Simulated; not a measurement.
# Zn2In2O5: gradients and densities at the nuclei

What field gradients would nuclear probes meet in Zn2In2O5? The gradients are computed first, then checked by further runs. The cell is a computed entry of the Materials Project. Planned: a single point, then r2SCAN.

Method: DFT, PBE, plane-wave PAW, default files, scalar-relativistic, as far as a step names no other.

## (1) The starting structure

The structure is hexagonal, space group P6_3mc (No. 186). The conventional cell has a = 3.481 Å, b = 3.481 Å, c = 23.198 Å, α = 90.00°, β = 90.00°, γ = 120.00°. Zn (site symmetry 3m) has 4 O at 2.00 to 2.07 Å as nearest neighbours. Zn (site symmetry 3m) is surrounded by 4 O at 1.98 to 2.10 Å. In (site symmetry 3m) is surrounded by 6 O at 2.25 to 2.27 Å. Around In (site symmetry 3m) lie 5 O at 2.01 to 2.22 Å. Around O (site symmetry 3m) lie 3 Zn at 2.07 Å and 1 In at 2.22 Å. O (site symmetry 3m) has 1 Zn at 2.00 Å and 3 In at 2.25 Å as nearest neighbours. O (site symmetry 3m) has 1 Zn at 1.98 Å and 3 In at 2.27 Å as nearest neighbours. Around O (site symmetry 3m) lie 3 Zn at 2.10 Å and 1 In at 2.21 Å. Only part of the 9 independent sites is listed.

As a file:

```
Zn In O
1.0
     3.48068    0.00000    0.00000
    -1.74034    3.01436    0.00000
     0.00000    0.00000   23.19753
Zn In O
4 4 10
Cartesian
  1.7403 1.0048 1.3190
  0.0000 2.0096 12.9178
  0.0000 2.0096 7.3756
  1.7403 1.0048 18.9744
  0.0000 0.0000 4.3397
  0.0000 0.0000 15.9384
  1.7403 1.0048 10.1816
  0.0000 2.0096 21.7803
  0.0000 2.0096 0.8039
  1.7403 1.0048 12.4026
  1.7403 1.0048 3.3216
  0.0000 2.0096 14.9203
  0.0000 2.0096 5.3974
  1.7403 1.0048 16.9962
  1.7403 1.0048 7.9748
  0.0000 2.0096 19.5735
  0.0000 2.0096 10.2746
  1.7403 1.0048 21.8734
```

## (2) First run, atoms as given

input.yaml reads:

```yaml
crystal:
  lattice:
    - [3.480679869, 0.0, 0.0]
    - [-1.7403399345, 3.014357189, 0.0]
    - [0.0, 0.0, 23.197526]
  atoms:
    - { symbol: Zn, position: [0.6666666667, 0.3333333333, 0.056859] }
    - { symbol: Zn, position: [0.3333333333, 0.6666666667, 0.556859] }
    - { symbol: Zn, position: [0.3333333333, 0.6666666667, 0.317949] }
    - { symbol: Zn, position: [0.6666666667, 0.3333333333, 0.817949] }
    - { symbol: In, position: [0.0, 0.0, 0.187075] }
    - { symbol: In, position: [0.0, 0.0, 0.687075] }
    - { symbol: In, position: [0.6666666667, 0.3333333333, 0.438908] }
    - { symbol: In, position: [0.3333333333, 0.6666666667, 0.938908] }
    - { symbol: O, position: [0.3333333333, 0.6666666667, 0.034653] }
    - { symbol: O, position: [0.6666666667, 0.3333333333, 0.534653] }
    - { symbol: O, position: [0.6666666667, 0.3333333333, 0.143187] }
    - { symbol: O, position: [0.3333333333, 0.6666666667, 0.643187] }
    - { symbol: O, position: [0.3333333333, 0.6666666667, 0.232673] }
    - { symbol: O, position: [0.6666666667, 0.3333333333, 0.732673] }
    - { symbol: O, position: [0.6666666667, 0.3333333333, 0.343777] }
    - { symbol: O, position: [0.3333333333, 0.6666666667, 0.843777] }
    - { symbol: O, position: [0.3333333333, 0.6666666667, 0.44292] }
    - { symbol: O, position: [0.6666666667, 0.3333333333, 0.94292] }
kpoints:
  mp_grid: { grid: [7, 7, 1] }
scf:
  occupations: { method: fermi_dirac, width: 0.02 }
hamiltonian:
  xc: pbe
  pseudopotentials: { kind: paw }
output:
  forces: true
  stress: true
  populations: true
  efg:
    quadrupole_moments_barn: { Zn: 0.122, In: 0.772, O: -0.02558 }
    contact_densities: true
```

Launch:

```bash
$ dft run input.yaml --threads 1 --pin off --max-ram 2560MiB --backend cpu --events-out ev --progress --plain --runs-dir out
```

Log:

```text
Warning: RAYON_NUM_THREADS=1 ignored (pool sized by the plan → 1); use --threads N
In: output.efg is read without spin–orbit coupling, which moves field gradients at and beside such atoms by some per cent and up to a factor of two; PAW files take it under magnetization.noncollinear and magnetization.spin_orbit
Engine: dft, aarch64-unknown-linux-gnu
Pseudopotentials: kind: paw
Pseudopotential: Zn, paw, valence charge 12, recommended cutoff 420 eV (normal), Zn.paw
Pseudopotential: In, paw, valence charge 13, recommended cutoff 420 eV (normal), In.paw
Pseudopotential: O, paw, valence charge 6, recommended cutoff 420 eV (normal), O.paw
Functional definition: PBE
  parameter kappa = 0.804
  parameter beta = 0.06672455060314922
  exchange = pbe_x(kappa = kappa, mu = beta*pi^2/3)
  correlation = pbe_c(beta = beta)
Crystal: 18 atoms, lattice volume = 243.389 Å³
Basis set: ecut = 420 eV, 4751 PW (Γ), exchange–correlation on 48×48×320 points (8 copies of the dense FFT grid, shifted against one another)
Bands: 98, of which v1, the nominal top of the filled ones, is band 80 counted from 1 (79 counted from 0)
Symmetry: 12 space group operations
Space group: P63mc (ITA 186), of the structure as read, at distance tolerance 6.2e-5 Å
k-points: 8 of 49
Non-local potential: Zn, projectors of the file, l = 0: 2, l = 1: 2, l = 2: 3, l = 3: 1
Non-local potential: In, projectors of the file, l = 0: 2, l = 1: 2, l = 2: 2, l = 3: 2
Non-local potential: O, projectors of the file, l = 0: 2, l = 1: 2, l = 2: 1
PAW form: soft (Blöchl's): semilocal exchange-correlation on the pseudo side does not see the compensation charge
PAW one-centre angular grid: Zn, 590 points (default); XC on 64 Gauss nodes
PAW one-centre angular grid: In, 590 points (default); XC on 64 Gauss nodes
PAW one-centre angular grid: O, 110 points (default); XC on 64 Gauss nodes
Initial density: superposition of atomic densities (neutral atoms: chi_scale 0, normalization atom), corrected by the library's trained network
Initial wavefunctions: pseudopotential atomic-orbital guess
Functional: x = pbe(κ = 0.804, μ = 0.2195149727645171), c = pbe(β = 0.06672455060314922)
SCF iter   1: F=—  HF=-41342.647800 eV  |F-HF|=—  |Δ(HF+E_count)|=         —  Δρ=2.45e-3  dr2=5.73e-2  ethr=1.77e-3  ⟨swp⟩=6.0  Hψ=3247  notcnv=0  defer=6
preconditioner: auto → Resta (q_TF=auto, 2.544 Å⁻¹)  ε∞=5.6  [insulator: Δε(μ)=0.632 eV  Ē_g=14.070 eV  σ=0.020 eV  W_gap=1.00  n_scr=84 (ndim 8)  ℏωp=30.1 eV  f_vac=0.058  D(μ)=0.00/eV (n_scr^D=0)  ε∞_Penn≈5.6]
SCF iter   2: F=—  HF=-41342.640522 eV  |F-HF|=—  |Δ(HF+E_count)|=   7.28e-3  Δρ=1.17e-3  dr2=1.51e-2  ethr=3.58e-5  ⟨swp⟩=2.0  Hψ=966  notcnv=0  defer=90
SCF iter   3: F=—  HF=-41342.638090 eV  |F-HF|=—  |Δ(HF+E_count)|=   2.43e-3  Δρ=8.83e-4  dr2=4.08e-3  ethr=9.47e-6  ⟨swp⟩=2.0  Hψ=1118  notcnv=0  defer=90
SCF iter   4: F=—  HF=-41342.637321 eV  |F-HF|=—  |Δ(HF+E_count)|=   7.68e-4  Δρ=2.61e-4  dr2=1.81e-4  ethr=2.55e-6  ⟨swp⟩=2.0  Hψ=940  notcnv=0  defer=90
SCF iter   5: F=—  HF=-41342.637305 eV  |F-HF|=—  |Δ(HF+E_count)|=   1.61e-5  Δρ=1.71e-4  dr2=5.98e-5  ethr=1.13e-7  ⟨swp⟩=2.2  Hψ=1119  notcnv=0  defer=90
SCF iter   6: F=—  HF=-41342.637244 eV  |F-HF|=—  |Δ(HF+E_count)|=   6.11e-5  Δρ=4.31e-5  dr2=5.32e-6  ethr=3.74e-8  ⟨swp⟩=2.0  Hψ=1360  notcnv=0  defer=90
SCF iter   7: F=—  HF=-41342.637246 eV  |F-HF|=—  |Δ(HF+E_count)|=   1.78e-6  Δρ=2.01e-5  dr2=1.05e-6  ethr=3.33e-9  ⟨swp⟩=2.0  Hψ=1168  notcnv=0  defer=90
SCF iter   8: F=—  HF=-41342.637247 eV  |F-HF|=—  |Δ(HF+E_count)|=   8.78e-7  Δρ=1.32e-5  dr2=3.31e-7  ethr=6.55e-10  ⟨swp⟩=2.0  Hψ=1334  notcnv=0  defer=90
SCF iter   9: F=-41342.637247 eV  HF=-41342.637247 eV  |F-HF|=1.97e-8  |Δ(HF+E_count)|=   1.96e-8  Δρ=3.73e-6  dr2=2.79e-8  ethr=6.25e-11  ⟨swp⟩=8.5  Hψ=3581  notcnv=0
SCF 1 converged in 9 iterations: F = -41342.637247 eV  dr2 = 2.79e-8
SCF converged after 9 iterations
Free energy (F): -41342.637247 eV
Harris-Foulkes:  -41342.637247 eV  (|F-HF|=1.97e-8)
Internal energy: -41342.637247 eV  (E = F + TS)
E sigma→0 (E₀):  -41342.637247 eV
Entropy (-TS):   -0.000000 eV (-0.000 meV/atom)
Fermi energy:    7.406148 eV
--- Per-component energies (eV) ---
  E_band       = -9.684626
  E_kinetic    = 3242.684055
  E_local      = -14665.551657  (includes V_loc(G=0)·N_el)
  E_nonlocal   = 4444.424545
  E_hartree    = 5861.113180
  E_xc         = -2132.518144
  E_vxc        = -1528.368843  (∫ρ·V_xc dr)
  E_paw        = -25553.670040  (= ΣΔE_a)
  E_vpaw       = -3225.113762  (= ΣTr[D̂ρ^β])
  E_aug_tail   = 0.022703  (compensation charges beyond the density's cutoff)
  E_ewald      = -12539.141888
  E_smearing   = -0.000000  (= −TS)
  E_closure    = -0.000000  (closes the sum)
  Σ components = -41342.637247   (vs F -41342.637247, Δ=0.00e0)
--- Forces (eV/Å), atoms counted from 1 ---
  atom   1  Zn    -0.00000000    -0.00000000     0.05882761
  atom   2  Zn     0.00000000     0.00000000     0.05882761
  atom   3  Zn     0.00000000     0.00000000     0.00872167
  atom   4  Zn    -0.00000000    -0.00000000     0.00872167
  atom   5  In    -0.00000000    -0.00000000     0.04798958
  atom   6  In     0.00000000     0.00000000     0.04798958
  atom   7  In    -0.00000000    -0.00000000    -0.01823480
  atom   8  In    -0.00000000     0.00000000    -0.01823480
  atom   9  O      0.00000000     0.00000000    -0.01616058
  atom  10  O      0.00000000    -0.00000000    -0.01616058
  atom  11  O      0.00000000     0.00000000    -0.01205407
  atom  12  O      0.00000000    -0.00000000    -0.01205407
  atom  13  O     -0.00000000    -0.00000000     0.07413480
  atom  14  O      0.00000000     0.00000000     0.07413480
  atom  15  O     -0.00000000    -0.00000000    -0.01708760
  atom  16  O      0.00000000     0.00000000    -0.01708760
  atom  17  O     -0.00000000    -0.00000000    -0.12613715
  atom  18  O      0.00000000     0.00000000    -0.12613715
  max |Σ_I F_I| component: 1.09e-6 eV/Å
--- Stress (GPa, compression-positive) ---
       -0.998251       0.000000      -0.000000
        0.000000      -0.998251       0.000000
       -0.000000       0.000000      -1.015905
  P = ⅓ Tr σ = -1.0041 GPa (-10.041 kbar)
--- PAW observables at the nuclei: V_zz in 10²¹ V/m², potentials from the cell's mean, atoms counted from 1 ---
  atom   1  Zn V_zz =    -0.696611   η = 0.0000   by run symmetry: allowed   C_q = -2.0550 MHz
            electrostatic potential = -3945.543674 V   contact ρ = 166588.931422 e/Å³
  atom   2  Zn V_zz =    -0.696611   η = 0.0000   by run symmetry: allowed   C_q = -2.0550 MHz
            electrostatic potential = -3945.543674 V   contact ρ = 166588.931422 e/Å³
  atom   3  Zn V_zz =    -2.088426   η = 0.0000   by run symmetry: allowed   C_q = -6.1607 MHz
            electrostatic potential = -3945.237507 V   contact ρ = 166589.512587 e/Å³
  atom   4  Zn V_zz =    -2.088426   η = 0.0000   by run symmetry: allowed   C_q = -6.1607 MHz
            electrostatic potential = -3945.237507 V   contact ρ = 166589.512587 e/Å³
  atom   5  In V_zz =    +9.527009   η = 0.0000   by run symmetry: allowed   C_q = +177.8395 MHz
            electrostatic potential = -7938.480120 V   contact ρ = 1132931.857698 e/Å³
  atom   6  In V_zz =    +9.527009   η = 0.0000   by run symmetry: allowed   C_q = +177.8395 MHz
            electrostatic potential = -7938.480120 V   contact ρ = 1132931.857698 e/Å³
  atom   7  In V_zz =    +1.374159   η = 0.0000   by run symmetry: allowed   C_q = +25.6513 MHz
            electrostatic potential = -7938.562718 V   contact ρ = 1132933.388905 e/Å³
  atom   8  In V_zz =    +1.374159   η = 0.0000   by run symmetry: allowed   C_q = +25.6513 MHz
            electrostatic potential = -7938.562718 V   contact ρ = 1132933.388905 e/Å³
  atom   9  O  V_zz =    -1.317654   η = 0.0000   by run symmetry: allowed   C_q = +0.8150 MHz
            electrostatic potential = -624.801913 V   contact ρ = 2158.023797 e/Å³
  atom  10  O  V_zz =    -1.317654   η = 0.0000   by run symmetry: allowed   C_q = +0.8150 MHz
            electrostatic potential = -624.801913 V   contact ρ = 2158.023797 e/Å³
  atom  11  O  V_zz =    -0.349974   η = 0.0000   by run symmetry: allowed   C_q = +0.2165 MHz
            electrostatic potential = -624.733534 V   contact ρ = 2158.468330 e/Å³
  atom  12  O  V_zz =    -0.349974   η = 0.0000   by run symmetry: allowed   C_q = +0.2165 MHz
            electrostatic potential = -624.733534 V   contact ρ = 2158.468330 e/Å³
  atom  13  O  V_zz =    +0.526655   η = 0.0000   by run symmetry: allowed   C_q = -0.3257 MHz
            electrostatic potential = -624.693942 V   contact ρ = 2158.468719 e/Å³
  atom  14  O  V_zz =    +0.526655   η = 0.0000   by run symmetry: allowed   C_q = -0.3257 MHz
            electrostatic potential = -624.693942 V   contact ρ = 2158.468719 e/Å³
  atom  15  O  V_zz =    -0.794420   η = 0.0000   by run symmetry: allowed   C_q = +0.4914 MHz
            electrostatic potential = -624.476927 V   contact ρ = 2158.234577 e/Å³
  atom  16  O  V_zz =    -0.794420   η = 0.0000   by run symmetry: allowed   C_q = +0.4914 MHz
            electrostatic potential = -624.476927 V   contact ρ = 2158.234577 e/Å³
  atom  17  O  V_zz =    -8.159584   η = 0.0000   by run symmetry: allowed   C_q = +5.0469 MHz
            electrostatic potential = -624.121605 V   contact ρ = 2157.301326 e/Å³
  atom  18  O  V_zz =    -8.159584   η = 0.0000   by run symmetry: allowed   C_q = +5.0469 MHz
            electrostatic potential = -624.121605 V   contact ρ = 2157.301326 e/Å³
--- Band table (eV; the first three rows and the last of 8) ---
  k-point 0: bands = ["-11.5945", "-11.5944", "-10.1339", "-10.1275", "-9.7170", "-9.6709", "-9.4499", "-9.3851", "-9.0558", "-9.0301", "-6.3021", "-6.3021", "-6.3021", "-6.3021", "-5.5132", "-5.5132", "-5.5131", "-5.5131", "-5.4815", "-5.4815", "-5.4815", "-5.4815", "-5.4272", "-5.4254", "-5.2532", "-5.2532", "-5.2532", "-5.2532", "-4.8470", "-4.8458", "1.8901", "2.0192", "2.1613", "2.1613", "2.1615", "2.1615", "2.2047", "2.3623", "2.3623", "2.3624", "2.3624", "2.6122", "2.7559", "2.8474", "2.8474", "2.8474", "2.8474", "3.1245", "3.1245", "3.1247", "3.1247", "3.2687", "3.5421", "3.8635", "4.4441", "4.6486", "5.1012", "5.1012", "5.1033", "5.1033", "5.2741", "5.8100", "5.9546", "5.9546", "5.9613", "5.9613", "5.9973", "6.3400", "6.3400", "6.3452", "6.3452", "6.7598", "6.8054", "6.8054", "6.8084", "6.8084", "7.0940", "7.0940", "7.0970", "7.0970", "7.6889", "8.7327", "8.8010", "9.9170", "10.5459", "11.2043", "11.5291", "11.7239", "12.6859", "12.7402", "16.5797", "16.5830", "17.1911", "17.4889", "17.6974", "17.6974", "17.7081", "17.7081"]
  k-point 1: bands = ["-11.5286", "-11.5285", "-10.0267", "-10.0189", "-9.6714", "-9.6239", "-9.4126", "-9.3383", "-9.1437", "-9.1089", "-6.2304", "-6.2304", "-6.2142", "-6.2142", "-5.5548", "-5.5548", "-5.5192", "-5.5192", "-5.4433", "-5.4433", "-5.4080", "-5.4068", "-5.3475", "-5.3469", "-5.2497", "-5.2497", "-5.2313", "-5.2311", "-4.8336", "-4.8332", "1.9157", "2.0246", "2.1373", "2.1498", "2.2204", "2.2206", "2.2722", "2.3350", "2.3412", "2.4291", "2.4293", "2.5740", "2.7499", "2.7584", "2.8443", "2.8444", "2.9188", "2.9600", "3.0524", "3.1194", "3.1198", "3.2319", "3.5795", "3.6822", "4.2007", "4.3778", "4.6327", "4.7055", "4.7886", "4.7918", "4.9923", "5.0458", "5.6763", "5.6855", "5.7797", "5.8394", "5.9439", "6.1223", "6.2535", "6.3307", "6.3398", "6.3726", "6.6150", "6.6482", "6.7080", "6.7108", "6.8235", "6.8956", "6.9620", "6.9674", "8.8812", "9.3253", "9.5529", "10.2989", "11.0084", "11.6427", "11.9405", "12.2321", "13.2731", "13.3161", "16.2355", "16.3792", "16.4947", "16.5874", "16.8842", "17.1788", "17.4393", "17.5661"]
  k-point 2: bands = ["-11.3888", "-11.3888", "-9.7832", "-9.7724", "-9.5703", "-9.5216", "-9.3984", "-9.3364", "-9.1971", "-9.1731", "-6.0062", "-6.0062", "-5.9739", "-5.9739", "-5.6456", "-5.6456", "-5.5327", "-5.5327", "-5.3968", "-5.3968", "-5.3959", "-5.3957", "-5.3010", "-5.3007", "-5.1981", "-5.1981", "-4.9104", "-4.9062", "-4.8421", "-4.8382", "1.7769", "1.8031", "1.9722", "2.1130", "2.2134", "2.2307", "2.3511", "2.3518", "2.4114", "2.4654", "2.5048", "2.5813", "2.5821", "2.6313", "2.6671", "2.8192", "2.8535", "2.8539", "2.9757", "2.9971", "3.1210", "3.1225", "3.2921", "3.6038", "3.8245", "4.0154", "4.1287", "4.1324", "4.1385", "4.3047", "4.3938", "4.4967", "5.1776", "5.1794", "5.1919", "5.2468", "5.3128", "5.6496", "6.0519", "6.0698", "6.0926", "6.1968", "6.3054", "6.4269", "6.4387", "6.4951", "6.7224", "6.8290", "6.8306", "6.8520", "10.5178", "10.5828", "10.9720", "11.2210", "11.9179", "12.4367", "12.6887", "13.1061", "14.1486", "14.1662", "15.1238", "15.1663", "15.7595", "15.8167", "15.8870", "16.1381", "16.2475", "16.7518"]
  k-point 7: bands = ["-11.2453", "-11.2453", "-9.5207", "-9.5182", "-9.4999", "-9.4959", "-9.4079", "-9.4062", "-9.0822", "-9.0819", "-5.8383", "-5.8383", "-5.6998", "-5.6998", "-5.5976", "-5.5976", "-5.5209", "-5.5209", "-5.3243", "-5.3241", "-5.3179", "-5.3178", "-5.2677", "-5.2675", "-4.9919", "-4.9919", "-4.7547", "-4.7529", "-4.7487", "-4.7469", "1.1318", "1.1318", "1.9986", "2.0122", "2.0811", "2.1404", "2.3999", "2.4312", "2.5255", "2.5608", "2.5622", "2.6420", "2.6930", "2.7108", "2.7302", "2.7697", "2.8556", "2.9127", "2.9502", "2.9522", "2.9977", "3.0369", "3.0868", "3.0951", "3.2935", "3.3222", "3.3832", "3.4277", "3.5731", "3.6821", "4.1913", "4.3782", "4.4316", "4.5791", "4.7073", "4.8709", "5.0765", "5.2329", "5.2485", "5.3455", "5.5384", "5.8027", "5.8554", "5.8966", "6.0580", "6.4227", "6.4942", "6.6739", "6.7024", "6.8079", "12.7100", "12.7114", "13.3049", "13.3270", "13.9413", "14.0186", "14.2181", "14.2836", "14.4382", "14.4848", "14.6725", "14.8885", "15.1369", "15.2496", "15.7389", "15.9228", "16.1668", "16.3318"]
--- Löwdin populations: 18 sites ---
  site symbol       q [e]
     0     Zn     10.5492
     1     Zn     10.5492
     2     Zn     10.5603
     3     Zn     10.5603
     4     In     11.9290
     5     In     11.9290
     6     In     11.9145
     7     In     11.9145
     8      O      7.0672
     9      O      7.0672
    10      O      6.8366
    11      O      6.8366
    12      O      6.8479
    13      O      6.8479
    14      O      7.0565
    15      O      7.0565
    16      O      6.7889
    17      O      6.7889
  spilling = 0.005623 (of n_electrons = 160.000000)
```

Run time: 36 s. Hardware: 1 thread of Arm Neoverse V1, shared host; peak memory 0.54 GiB.

The run ends with gap on the mesh 0.59 eV, largest force 0.126 eV/Å, pressure -1.0 GPa.

The printed gradients, by site:

```tsv
site	atoms	first shell	V_zz (10²¹ V/m²)	η	C_Q (MHz)
Zn1	1, 2	4 O at 2.00–2.07 Å; also 1 O at 2.64 Å	-0.70	0.00	-2.05 (⁶⁷Zn)
Zn3	3, 4	4 O at 1.98–2.10 Å; also 1 O at 2.90 Å	-2.09	0.00	-6.16 (⁶⁷Zn)
In5	5, 6	6 O at 2.25–2.27 Å	9.53	0.00	178 (¹¹⁵In)
In7	7, 8	5 O at 2.01–2.22 Å	1.37	0.00	25.7 (¹¹⁵In)
O9	9, 10	3 Zn at 2.07 Å, 1 In at 2.22 Å	-1.32	0.00	0.815 (¹⁷O)
O11	11, 12	1 Zn at 2.00 Å, 3 In at 2.25 Å	-0.35	0.00	0.216 (¹⁷O)
O13	13, 14	1 Zn at 1.98 Å, 3 In at 2.27 Å	0.53	0.00	-0.326 (¹⁷O)
O15	15, 16	3 Zn at 2.10 Å, 1 In at 2.21 Å	-0.79	0.00	0.491 (¹⁷O)
O17	17, 18	3 In at 2.01 Å; also 2 Zn at 2.64–2.90 Å	-8.16	0.00	5.05 (¹⁷O)
```

Conventions: |V_zz| ≥ |V_yy| ≥ |V_xx|, η = (V_xx − V_yy)/V_zz, C_Q = eQV_zz/h. Q values from Pyykkö, Mol. Phys. 116, 1328 (2018).

Direction of the V_zz axis (Cartesian unit vector):

| site | atom | x | y | z |
| --- | --- | --- | --- | --- |
| Zn1 | 1 | 0.00 | 0.00 | 1.00 |
| Zn3 | 3 | 0.00 | 0.00 | 1.00 |
| In5 | 5 | 0.00 | 0.00 | 1.00 |
| In7 | 7 | 0.00 | 0.00 | 1.00 |
| O9 | 9 | 0.00 | 0.00 | 1.00 |
| O11 | 11 | 0.00 | 0.00 | 1.00 |
| O13 | 13 | 0.00 | 0.00 | 1.00 |
| O15 | 15 | 0.00 | 0.00 | 1.00 |
| O17 | 17 | 0.00 | 0.00 | 1.00 |

(Continued in part 2 of 2.)
